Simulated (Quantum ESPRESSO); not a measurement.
# YN (P1) in Quantum ESPRESSO: settings compared

One crystal, YN, is run at these levels: LDA, RPBE; tasks: relaxation of the atoms, single point.

All numbers are computed with Quantum ESPRESSO 7.5; they aren't measurements. Logs are shortened: lines on timing, memory, paths and dates and some standing lists are left out, and cuts for length are marked.

### Step 1. The crystal as given

The typed cell holds 2 atoms: a = 3.745 Å, b = 3.745 Å, c = 3.745 Å, α = 60.00°, β = 60.00°, γ = 60.00°.

The cell comes from a database or a generator and needn't be the stable form of this composition.

### Step 2. Relaxation of the atoms, LDA

Contents of pw.in:

```
&CONTROL
  calculation = 'relax'
  prefix = 'pwscf'
  outdir = './tmp'
  pseudo_dir = './pseudo'
  tprnfor = .true.
  disk_io = 'low'
  nstep = 40
  forc_conv_thr = 0.0004
  etot_conv_thr = 1d-05
/
&SYSTEM
  ibrav = 0
  A = 3.74482761
  nat = 2
  ntyp = 2
  ecutwfc = 40
  ecutrho = 240
  nbnd = 14
  occupations = 'smearing'
  smearing = 'gaussian'
  degauss = 0.00734986
/
&ELECTRONS
  conv_thr = 4d-10
  electron_maxstep = 120
  mixing_beta = 0.5
/
&IONS
  ion_dynamics = 'bfgs'
/
ATOMIC_SPECIES
Y     88.9058 Y.LDA_PW-JTH.UPF
N     14.0070 N.LDA_PW-JTH.UPF
CELL_PARAMETERS alat
   0.0000000000    0.7071067819    0.7071067819
   0.7071067819    0.0000000000    0.7071067819
   0.7071067819    0.7071067819    0.0000000000
ATOMIC_POSITIONS alat
Y      0.7017708056    0.6883803316    1.3573734427
N      1.0659961491    1.0793866231    1.1175002939
K_POINTS automatic
6 6 6 0 0 0
```

Potentials or basis: JTH 2.0 LDA.

Run with:

```sh
$ OMP_NUM_THREADS=1 pw.x -in pw.in > pw.out
```

pw.out:

```text
This program is part of the open-source Quantum ESPRESSO suite
     for quantum simulation of materials; please cite
         "P. Giannozzi et al., J. Phys.:Condens. Matter 21 395502 (2009);
         "P. Giannozzi et al., J. Phys.:Condens. Matter 29 465901 (2017);
         "P. Giannozzi et al., J. Chem. Phys. 152 154105 (2020);
     in publications or presentations arising from this work. More details at

     file Y.LDA_PW-JTH.UPF: wavefunction(s)  5S 5P 4D 0D renormalized
     file N.LDA_PW-JTH.UPF: wavefunction(s)  0S 0P renormalized

     G-vector sticks info
     --------------------
     sticks:   dense  smooth     PW     G-vecs:    dense   smooth      PW
     Sum         835     559    169                15665     8609    1471

     Using Slab Decomposition

     bravais-lattice index     =            0
     lattice parameter (alat)  =       7.0767  a.u.
     unit-cell volume          =     250.5977 (a.u.)^3
     number of atoms/cell      =            2
     number of atomic types    =            2
     number of electrons       =        16.00
     number of Kohn-Sham states=           14
     kinetic-energy cutoff     =      40.0000  Ry
     charge density cutoff     =     240.0000  Ry
     scf convergence threshold =      4.0E-10
     mixing beta               =       0.5000
     number of iterations used =            8  plain     mixing
     energy convergence thresh.=      1.0E-05
     force convergence thresh. =      4.0E-04
     Exchange-correlation= SLA PW NOGX NOGC
                           (   1   4   0   0   0   0   0)
     nstep                     =           40

     celldm(1)=   7.076699  celldm(2)=   0.000000  celldm(3)=   0.000000
     celldm(4)=   0.000000  celldm(5)=   0.000000  celldm(6)=   0.000000

     crystal axes: (cart. coord. in units of alat)
               a(1) = (   0.000000   0.707107   0.707107 )
               a(2) = (   0.707107   0.000000   0.707107 )
               a(3) = (   0.707107   0.707107   0.000000 )

     reciprocal axes: (cart. coord. in units 2 pi/alat)
               b(1) = ( -0.707107  0.707107  0.707107 )
               b(2) = (  0.707107 -0.707107  0.707107 )
               b(3) = (  0.707107  0.707107 -0.707107 )

     PseudoPot. # 1 for Y  read from file:
     Y.LDA_PW-JTH.UPF
     Pseudo is Projector augmented-wave + core cor, Zval = 11.0
     Generated using ATOMPAW code
     Shape of augmentation charge: BESSEL
     Using radial grid of 1070 points,  6 beta functions with:
                l(1) =   0
                l(2) =   0
                l(3) =   1
                l(4) =   1
                l(5) =   2
                l(6) =   2
     Q(r) pseudized with 0 coefficients

     PseudoPot. # 2 for N  read from file:
     N.LDA_PW-JTH.UPF
     Pseudo is Projector augmented-wave + core cor, Zval =  5.0
     Generated using ATOMPAW code
     Shape of augmentation charge: SINC**2
     Using radial grid of  933 points,  4 beta functions with:
                l(1) =   0
                l(2) =   0
                l(3) =   1
                l(4) =   1
     Q(r) pseudized with 0 coefficients

     atomic species   valence    mass     pseudopotential
     Y                11.00    88.90580     Y ( 1.00)
     N                 5.00    14.00700     N ( 1.00)

     No symmetry found

   Cartesian axes

     site n.     atom                  positions (alat units)
         1        Y      tau(   1) = (   0.7017708   0.6883803   1.3573734  )
         2        N      tau(   2) = (   1.0659961   1.0793866   1.1175003  )

     number of k points=   112  Gaussian smearing, width (Ry)=  0.0073

     Number of k-points >= 100: set verbosity='high' to print them.

     Dense  grid:    15665 G-vectors     FFT dimensions: (  36,  36,  36)

     Smooth grid:     8609 G-vectors     FFT dimensions: (  30,  30,  30)

     Check: negative core charge=   -0.000039

     Initial potential from superposition of free atoms

     starting charge      15.9965, renormalised to      16.0000
     Starting wfcs are   26 randomized atomic wfcs

     Self-consistent Calculation

     iteration #  1     ecut=    40.00 Ry     beta= 0.50
     Davidson diagonalization with overlap
     ethr =  1.00E-02,  avg # of iterations =  2.0

     total energy              =    -302.05611194 Ry
     estimated scf accuracy    <       1.15663937 Ry

     iteration #  2     ecut=    40.00 Ry     beta= 0.50
     Davidson diagonalization with overlap
     ethr =  7.23E-03,  avg # of iterations =  2.0

     total energy              =    -302.29454956 Ry
     estimated scf accuracy    <       1.16996451 Ry

     iteration #  3     ecut=    40.00 Ry     beta= 0.50
     Davidson diagonalization with overlap
     ethr =  7.23E-03,  avg # of iterations =  1.9

     total energy              =    -302.50409874 Ry
     estimated scf accuracy    <       0.02009078 Ry

     iteration #  4     ecut=    40.00 Ry     beta= 0.50
     Davidson diagonalization with overlap
     ethr =  1.26E-04,  avg # of iterations =  2.3

     total energy              =    -302.50631552 Ry
     estimated scf accuracy    <       0.00172512 Ry

     iteration #  5     ecut=    40.00 Ry     beta= 0.50
     Davidson diagonalization with overlap
     ethr =  1.08E-05,  avg # of iterations =  3.8

     total energy              =    -302.50653356 Ry
     estimated scf accuracy    <       0.00003692 Ry

     iteration #  6     ecut=    40.00 Ry     beta= 0.50
     Davidson diagonalization with overlap
     ethr =  2.31E-07,  avg # of iterations =  3.1

     total energy              =    -302.50654351 Ry
     estimated scf accuracy    <       0.00000406 Ry

     iteration #  7     ecut=    40.00 Ry     beta= 0.50
     Davidson diagonalization with overlap
     ethr =  2.54E-08,  avg # of iterations =  2.0

     total energy              =    -302.50654371 Ry
     estimated scf accuracy    <       0.00000043 Ry

     iteration #  8     ecut=    40.00 Ry     beta= 0.50
     Davidson diagonalization with overlap
     ethr =  2.66E-09,  avg # of iterations =  2.0

     total energy              =    -302.50654380 Ry
     estimated scf accuracy    <          6.0E-09 Ry

     iteration #  9     ecut=    40.00 Ry     beta= 0.50
     Davidson diagonalization with overlap
     ethr =  3.73E-11,  avg # of iterations =  3.8

     total energy              =    -302.50654380 Ry
     estimated scf accuracy    <          4.6E-10 Ry

     iteration # 10     ecut=    40.00 Ry     beta= 0.50
     Davidson diagonalization with overlap
     ethr =  2.88E-12,  avg # of iterations =  2.1

     End of self-consistent calculation

     Number of k-points >= 100: set verbosity='high' to print the bands.

     the Fermi energy is     9.1047 ev

!    total energy              =    -302.50654380 Ry
     total all-electron energy =      -302.506544 Ry
     estimated scf accuracy    <          2.4E-10 Ry
     smearing contrib. (-TS)   =      -0.00000000 Ry
     internal energy E=F+TS    =    -302.50654380 Ry

     The total energy is F=E-TS. E is the sum of the following terms:
     one-electron contribution =     -22.19864204 Ry
     hartree contribution      =      20.09036643 Ry
     xc contribution           =     -20.95742685 Ry
     ewald contribution        =     -75.01098270 Ry
     one-center paw contrib.   =    -204.42985864 Ry

     convergence has been achieved in  10 iterations

     Forces acting on atoms (cartesian axes, Ry/au):

     atom    1 type  1   force =     0.07253703    0.07206214    0.13800863
     atom    2 type  2   force =    -0.07253703   -0.07206214   -0.13800863

     Total force =     0.242903     Total SCF correction =     0.000008

     BFGS Geometry Optimization
     Energy error            =      5.9E-02 Ry
     Gradient error          =      1.4E-01 Ry/Bohr

     number of scf cycles    =   1
     number of bfgs steps    =   0

     energy             new  =    -302.5065438031 Ry

     new trust radius        =       0.1717584204 bohr
     new conv_thr            =       0.0000000004 Ry

ATOMIC_POSITIONS (alat)
Y                0.7120209283        0.6985633488        1.3768752808
N                1.0557460264        1.0692036059        1.0979984558

     NEW-OLD atomic charge density approx. for the potential

     Check: negative core charge=   -0.000039

     Self-consistent Calculation

[... 49 further cycles ...]
     iteration #  6     ecut=    40.00 Ry     beta= 0.50
     Davidson diagonalization with overlap
     ethr =  1.35E-10,  avg # of iterations =  1.1

     total energy              =    -302.57020708 Ry
     estimated scf accuracy    <          2.5E-09 Ry

     iteration #  7     ecut=    40.00 Ry     beta= 0.50
     Davidson diagonalization with overlap
     ethr =  1.54E-11,  avg # of iterations =  1.8

     total energy              =    -302.57020708 Ry
     estimated scf accuracy    <          6.5E-11 Ry

     iteration #  8     ecut=    40.00 Ry     beta= 0.50
     Davidson diagonalization with overlap
     ethr =  4.09E-13,  avg # of iterations =  3.0

     End of self-consistent calculation

     Number of k-points >= 100: set verbosity='high' to print the bands.

     the Fermi energy is     8.8952 ev

!    total energy              =    -302.57020708 Ry
     total all-electron energy =      -302.570207 Ry
     estimated scf accuracy    <          1.8E-11 Ry
     smearing contrib. (-TS)   =      -0.00000000 Ry
     internal energy E=F+TS    =    -302.57020708 Ry

     The total energy is F=E-TS. E is the sum of the following terms:
     one-electron contribution =     -20.95531983 Ry
     hartree contribution      =      19.37428284 Ry
     xc contribution           =     -20.87954398 Ry
     ewald contribution        =     -75.69998275 Ry
     one-center paw contrib.   =    -204.40964335 Ry

     convergence has been achieved in   8 iterations

     Forces acting on atoms (cartesian axes, Ry/au):

     atom    1 type  1   force =    -0.00016162   -0.00057012   -0.00038948
     atom    2 type  2   force =     0.00016162    0.00057012    0.00038948

     Total force =     0.001003     Total SCF correction =     0.000007
     Energy error            =      3.0E-05 Ry
     Gradient error          =      5.7E-04 Ry/Bohr

     number of scf cycles    =   7
     number of bfgs steps    =   6

     energy             old  =    -302.5701774926 Ry
     energy             new  =    -302.5702070838 Ry

     CASE: energy            _new < energy            _old

     new trust radius        =       0.0016821981 bohr
     new conv_thr            =            5.7E-12 Ry

ATOMIC_POSITIONS (alat)
Y                0.7071144983        0.7072503067        1.4141889412
N                1.0606524564        1.0605166480        1.0606847954

     NEW-OLD atomic charge density approx. for the potential

     Check: negative core charge=   -0.000041

     Self-consistent Calculation

     iteration #  1     ecut=    40.00 Ry     beta= 0.50
     Davidson diagonalization with overlap
     ethr =  1.00E-06,  avg # of iterations =  2.1

     Threshold (ethr) on eigenvalues was too large:
     Diagonalizing with lowered threshold

     Davidson diagonalization with overlap
     ethr =  9.46E-09,  avg # of iterations =  3.8

     total energy              =    -302.57020730 Ry
     estimated scf accuracy    <       0.00000107 Ry

     iteration #  2     ecut=    40.00 Ry     beta= 0.50
     Davidson diagonalization with overlap
     ethr =  6.69E-09,  avg # of iterations =  2.0

     total energy              =    -302.57020812 Ry
     estimated scf accuracy    <       0.00000006 Ry

     iteration #  3     ecut=    40.00 Ry     beta= 0.50
     Davidson diagonalization with overlap
     ethr =  3.46E-10,  avg # of iterations =  3.1

     total energy              =    -302.57020832 Ry
     estimated scf accuracy    <       0.00000002 Ry

     iteration #  4     ecut=    40.00 Ry     beta= 0.50
     Davidson diagonalization with overlap
     ethr =  1.50E-10,  avg # of iterations =  2.0

     total energy              =    -302.57020834 Ry
     estimated scf accuracy    <          2.2E-09 Ry

     iteration #  5     ecut=    40.00 Ry     beta= 0.50
     Davidson diagonalization with overlap
     ethr =  1.34E-11,  avg # of iterations =  3.9

     total energy              =    -302.57020834 Ry
     estimated scf accuracy    <          1.3E-09 Ry

     iteration #  6     ecut=    40.00 Ry     beta= 0.50
     Davidson diagonalization with overlap
     ethr =  8.08E-12,  avg # of iterations =  2.0

     total energy              =    -302.57020834 Ry
     estimated scf accuracy    <          7.0E-11 Ry

     iteration #  7     ecut=    40.00 Ry     beta= 0.50
     Davidson diagonalization with overlap
     ethr =  4.39E-13,  avg # of iterations =  2.0

     End of self-consistent calculation

     Number of k-points >= 100: set verbosity='high' to print the bands.

     the Fermi energy is     8.8948 ev

!    total energy              =    -302.57020834 Ry
     total all-electron energy =      -302.570208 Ry
     estimated scf accuracy    <          2.6E-12 Ry
     smearing contrib. (-TS)   =      -0.00000000 Ry
     internal energy E=F+TS    =    -302.57020834 Ry

     The total energy is F=E-TS. E is the sum of the following terms:
     one-electron contribution =     -20.95529302 Ry
     hartree contribution      =      19.37426729 Ry
     xc contribution           =     -20.87954229 Ry
     ewald contribution        =     -75.69999738 Ry
     one-center paw contrib.   =    -204.40964293 Ry

     convergence has been achieved in   7 iterations

     Forces acting on atoms (cartesian axes, Ry/au):

     atom    1 type  1   force =    -0.00001919   -0.00032464    0.00005011
     atom    2 type  2   force =     0.00001919    0.00032464   -0.00005011

     Total force =     0.000465     Total SCF correction =     0.000005
     Energy error            =      1.3E-06 Ry
     Gradient error          =      3.2E-04 Ry/Bohr

     bfgs converged in   8 scf cycles and   7 bfgs steps
     (criteria: energy <  1.0E-05 Ry, force <  4.0E-04 Ry/Bohr)

     End of BFGS Geometry Optimization

     Final energy             =    -302.5702083444 Ry

Begin final coordinates

ATOMIC_POSITIONS (alat)
Y                0.7071144983        0.7072503067        1.4141889412
N                1.0606524564        1.0605166480        1.0606847954
End final coordinates

=------------------------------------------------------------------------------=
   JOB DONE.
=------------------------------------------------------------------------------=
```

Wall time 1.7 min (1 thread of Intel Xeon 6975P-C (Granite Rapids), shared host); peak memory 0.11 GiB.

What came out:

| Quantity | Value |
| --- | --- |
| Free energy | -4116.6774 eV |
| Energy gained by relaxing | 433.1 meV/atom |
| Ionic steps | 8 |
| Largest force after relaxing | 0.008 eV/Å |
| Band gap on the k mesh | 1.96 eV, indirect (least direct gap 2.13 eV) |

Forces on the atoms (eV/Å):
```
Y    0.000 -0.008  0.001
N    0.000  0.008 -0.001
```

 A k mesh can miss the band edges.

(Continued in part 2 of 2.)
